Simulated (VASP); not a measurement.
# TlCl (Fm-3m) in VASP: further runs, part 2 of 3

VASP 6.6.1. The steps go on from the part before.

## (3) Band structure, TPSS

INCAR reads:

```
SYSTEM = TlCl
PREC = Accurate
ENCUT = 520
EDIFF = 1E-6
ISMEAR = -1
SIGMA = 0.05
LREAL = .False.
LASPH = .True.
NELM = 100
ALGO = Normal
ISIF = 2
LWAVE = .False.
LCHARG = .False.
METAGGA = TPSS
LMIXTAU = .True.
NBANDS = 17
```

KPOINTS reads:

```
regular mesh
0
Gamma
  7 7 7
  0 0 0
```

POSCAR reads:

```
TlCl
1.0
    0.0000000000      3.2195507644      3.2195507644
    3.2195507644      0.0000000000      3.2195507644
    3.2195507644      3.2195507644      0.0000000000
Tl Cl
1 1
Direct
    0.0000000000      0.0000000000      0.0000000000
    0.5000000000      0.5000000000      0.5000000000
```

KPOINTS_OPT reads:

```
path GXWKGLUWLK,UX
20
line-mode
reciprocal
 0.0000000000  0.0000000000  0.0000000000  G
 0.5000000000  0.0000000000  0.5000000000  X

 0.5000000000  0.0000000000  0.5000000000  X
 0.5000000000  0.2500000000  0.7500000000  W

 0.5000000000  0.2500000000  0.7500000000  W
 0.3750000000  0.3750000000  0.7500000000  K

 0.3750000000  0.3750000000  0.7500000000  K
 0.0000000000  0.0000000000  0.0000000000  G

 0.0000000000  0.0000000000  0.0000000000  G
 0.5000000000  0.5000000000  0.5000000000  L

 0.5000000000  0.5000000000  0.5000000000  L
 0.6250000000  0.2500000000  0.6250000000  U

 0.6250000000  0.2500000000  0.6250000000  U
 0.5000000000  0.2500000000  0.7500000000  W

 0.5000000000  0.2500000000  0.7500000000  W
 0.5000000000  0.5000000000  0.5000000000  L

 0.5000000000  0.5000000000  0.5000000000  L
 0.3750000000  0.3750000000  0.7500000000  K

 0.6250000000  0.2500000000  0.6250000000  U
 0.5000000000  0.0000000000  0.5000000000  X
```

Potentials or basis: VASP PAW PBE potentials, release 64 (Tl_d, Cl).

The run is started by

```bash
cat potpaw_PBE.64/Tl_d/POTCAR potpaw_PBE.64/Cl/POTCAR > POTCAR
mpirun -np 1 vasp_std > vasp.out
```

OUTCAR:

```text
SYSTEM = TlCl
   PREC = Accurate
   ENCUT = 520
   EDIFF = 1E-6
   ISMEAR = -1
   LREAL = .False.
   LASPH = .True.
   NELM = 100
   ISIF = 2
   METAGGA = TPSS

 ion  position               nearest neighbor table
   1  0.000  0.000  0.000-   2 3.22   2 3.22   2 3.22   2 3.22   2 3.22   2 3.22
   2  0.500  0.500  0.500-   1 3.22   1 3.22   1 3.22   1 3.22   1 3.22   1 3.22

  LATTYP: Found a face centered cubic cell.
 ALAT       =     6.4391015288

  Lattice vectors:

 A1 = (   0.0000000000,   3.2195507644,   3.2195507644)
 A2 = (   3.2195507644,   0.0000000000,   3.2195507644)
 A3 = (   3.2195507644,   3.2195507644,   0.0000000000)

Analysis of symmetry for initial positions (statically):
=====================================================================
 Subroutine PRICEL returns:
 Original cell was already a primitive cell.

 Routine SETGRP: Setting up the symmetry group for a
 face centered cubic supercell.

 Subroutine GETGRP returns: Found 48 space group operations
 (whereof 48 operations were pure point group operations)
 out of a pool of 48 trial point group operations.

The static configuration has the point symmetry O_h .

[... 154 lines left out ...]
  energy without entropy =      -11.27465594  energy(sigma->0) =      -11.27465594

 E-fermi :   2.5352     XC(G=0):  -8.2278

 val. band max:        1.4424569563   @ k =   0.4286   0.0000   0.0000
 cond. band min:       4.3532471144   @ k =   0.4286   0.0000   0.0000
 fundamental gap:      2.9107901581
 Fermi energy:         2.5352356449

 k-point     1 :       0.0000    0.0000    0.0000
  band No.  band energies     occupation
      1     -12.6201      2.00000
      2      -8.2531      2.00000
      3      -8.2531      2.00000
      4      -8.2531      2.00000
      5      -8.2293      2.00000
      6      -8.2293      2.00000
[... 377 lines left out ...]
      4      -8.2302      2.00000
      5      -8.2002      2.00000
      6      -8.1498      2.00000
[... 9 lines left out ...]
     16      14.4922      0.00000
     17      14.8829      0.00000

------------------------ aborting loop because EDIFF is reached ----------------------------------------

  FORCE on cell =-STRESS in cart. coord.  units (eV):
  Direction    XX          YY          ZZ          XY          YZ          ZX
  --------------------------------------------------------------------------------------
  -------------------------------------------------------------------------------------
  Total        0.2556357      0.2556357      0.2556357      0.0000000      0.0000000      0.0000000
  in kB        6.1364363      6.1364363      6.1364363      0.0000000      0.0000000      0.0000000
  external PRESSURE =       6.1364363 kB  Pullay stress =       0.0000000 kB

 VOLUME and BASIS-vectors are now :
 -----------------------------------------------------------------------------
  energy-cutoff  :      520.00
  volume of cell :       66.74
      direct lattice vectors                 reciprocal lattice vectors
     0.000000000  3.219550764  3.219550764    -0.155301170  0.155301170  0.155301170
     3.219550764  0.000000000  3.219550764     0.155301170 -0.155301170  0.155301170
     3.219550764  3.219550764  0.000000000     0.155301170  0.155301170 -0.155301170

 POSITION                                       TOTAL-FORCE (eV/Angst)
 -----------------------------------------------------------------------------------
      0.00000      0.00000      0.00000         0.000000      0.000000     -0.000000
      3.21955      3.21955      3.21955        -0.000000      0.000000      0.000000
 -----------------------------------------------------------------------------------
    total drift:                                0.000000      0.000000      0.000000

  FREE ENERGIE OF THE ION-ELECTRON SYSTEM (eV)
  ---------------------------------------------------
  free  energy   TOTEN  =       -11.2746559356 eV

  energy  without entropy=      -11.2746559356  energy(sigma->0) =      -11.27465594
```

OSZICAR:

```text
N       E                     dE             d eps       ncg     rms          rms(c)
DAV:   1    -0.273416520015E+07   -0.27342E+07   -0.24190E+07   901   0.635E+04
DAV:   2    -0.301425625677E+07   -0.28009E+06   -0.28004E+06   836   0.512E+05
DAV:   3    -0.301518484558E+07   -0.92859E+03   -0.92778E+03   798   0.282E+04
DAV:   4    -0.301519057304E+07   -0.57275E+01   -0.56470E+01   815   0.190E+03
DAV:   5    -0.301519073242E+07   -0.15938E+00   -0.15895E+00   718   0.241E+02    0.128E+02
DAV:   6    -0.116344680516E+03    0.30151E+07   -0.43137E+04   849   0.744E+02    0.653E+01
DAV:   7    -0.619827903039E+02    0.54362E+02   -0.11224E+01   782   0.251E+01    0.377E+01
DAV:   8    -0.285950848565E+02    0.33388E+02   -0.13065E+01   923   0.241E+01    0.226E+01
DAV:   9    -0.259398563089E+02    0.26552E+01   -0.18492E+00   883   0.774E+00    0.202E+01
DAV:  10    -0.230976256409E+02    0.28422E+01   -0.98511E-02   944   0.223E+00    0.184E+01
[... 91 further cycles ...]
DAV:   7    -0.227385229770E+04   -0.65633E-05      884
DAV:   8    -0.227385229787E+04   -0.16471E-06      716
       N       E                     dE             ncg
DAV:   1    -0.356912717040E+03   -0.13323E+05      704
DAV:   2    -0.225999261097E+04   -0.19031E+04      889
DAV:   3    -0.233123411887E+04   -0.71242E+02      830
DAV:   4    -0.233179830331E+04   -0.56418E+00     1010
DAV:   5    -0.233180779293E+04   -0.94896E-02      924
DAV:   6    -0.233180802999E+04   -0.23706E-03     1000
DAV:   7    -0.233180803688E+04   -0.68827E-05      887
DAV:   8    -0.233180803705E+04   -0.17888E-06      839
```

stdout:

```text
POSCAR found type information on POSCAR TlCl
 POSCAR found :  2 types and       2 ions
 scaLAPACK will be used
 -----------------------------------------------------------------------------
|                                                                             |
|                                                                             |
|     You enforced a specific xc type in the INCAR file but a different       |
|     I HOPE YOU KNOW WHAT YOU ARE DOING!                                     |
|                                                                             |
 -----------------------------------------------------------------------------

 LDA part: xc-table for (None), standard interpolation
 POSCAR, INCAR and KPOINTS ok, starting setup
 FFT: planning ... GRIDC
 FFT: planning ... GRID_SOFT
 FFT: planning ... GRID
 WAVECAR not read
 entering main loop
 Start KPOINTS_OPT (optional k-point list driver)
k-point batch [1-20\200]
k-point batch [21-40\200]
k-point batch [41-60\200]
k-point batch [61-80\200]
k-point batch [81-100\200]
k-point batch [101-120\200]
k-point batch [121-140\200]
k-point batch [141-160\200]
k-point batch [161-180\200]
k-point batch [181-200\200]
```

It took 4.1 min on 1 thread of Intel Xeon 6975P-C (Granite Rapids), shared host; peak memory 0.23 GiB.

Results:

```yaml
Free_energy: -11.2747 eV
Pressure: 0.6 GPa
Band_gap_on_the_k_mesh: 2.91 eV, direct
Band_gap_along_the_path: 2.62 eV, direct
```

Levels at the corners of the path, in eV from the valence-band top:
| point | band 6 | band 7 | band 8 | band 9 | band 10 | band 11 | band 12 | band 13 | band 14 | band 15 |
| --- | --- | --- | --- | --- | --- | --- | --- | --- | --- | --- |
| Γ | -9.79 | -3.93 | -1.92 | -1.92 | -1.92 | 7.08 | 7.08 | 7.08 | 9.17 | 9.17 |
| X | -9.68 | -3.46 | -3.09 | -2.36 | -2.36 | 5.21 | 6.41 | 6.41 | 6.80 | 11.89 |
| X | -9.68 | -3.46 | -3.09 | -2.36 | -2.36 | 5.21 | 6.41 | 6.41 | 6.80 | 11.89 |
| W | -9.70 | -4.12 | -2.73 | -2.73 | -0.96 | 4.58 | 5.26 | 5.26 | 10.08 | 10.08 |
| W | -9.70 | -4.12 | -2.73 | -2.73 | -0.96 | 4.58 | 5.26 | 5.26 | 10.08 | 10.08 |
| K | -9.71 | -4.21 | -2.89 | -2.13 | -1.35 | 4.57 | 5.18 | 5.74 | 8.51 | 12.19 |
| K | -9.71 | -4.21 | -2.89 | -2.13 | -1.35 | 4.57 | 5.18 | 5.74 | 8.51 | 12.19 |
| Γ | -9.79 | -3.93 | -1.92 | -1.92 | -1.92 | 7.08 | 7.08 | 7.08 | 9.17 | 9.17 |
| Γ | -9.79 | -3.93 | -1.92 | -1.92 | -1.92 | 7.08 | 7.08 | 7.08 | 9.17 | 9.17 |
| L | -9.77 | -5.01 | -1.75 | -1.75 | 0.00 | 2.62 | 4.92 | 4.92 | 9.82 | 11.88 |
| L | -9.77 | -5.01 | -1.75 | -1.75 | 0.00 | 2.62 | 4.92 | 4.92 | 9.82 | 11.88 |
| U | -9.71 | -4.21 | -2.89 | -2.13 | -1.35 | 4.57 | 5.18 | 5.74 | 8.51 | 12.19 |
| U | -9.71 | -4.21 | -2.89 | -2.13 | -1.35 | 4.57 | 5.18 | 5.74 | 8.51 | 12.19 |
| W | -9.70 | -4.12 | -2.73 | -2.73 | -0.96 | 4.58 | 5.26 | 5.26 | 10.08 | 10.08 |
| W | -9.70 | -4.12 | -2.73 | -2.73 | -0.96 | 4.58 | 5.26 | 5.26 | 10.08 | 10.08 |
| L | -9.77 | -5.01 | -1.75 | -1.75 | 0.00 | 2.62 | 4.92 | 4.92 | 9.82 | 11.88 |
| L | -9.77 | -5.01 | -1.75 | -1.75 | 0.00 | 2.62 | 4.92 | 4.92 | 9.82 | 11.88 |
| K | -9.71 | -4.21 | -2.89 | -2.13 | -1.35 | 4.57 | 5.18 | 5.74 | 8.51 | 12.19 |
| U | -9.71 | -4.21 | -2.89 | -2.13 | -1.35 | 4.57 | 5.18 | 5.74 | 8.51 | 12.19 |
| X | -9.68 | -3.46 | -3.09 | -2.36 | -2.36 | 5.21 | 6.41 | 6.41 | 6.80 | 11.89 |

Caveat: the PAW data sets were made with another functional, which shifts forces and pressure a little; spin-orbit coupling is left out, which as a rule narrows the gap of such compounds by several tenths of an eV; the mesh misses the band edges, which the band path finds closer together.

[end of part 2 of 3]
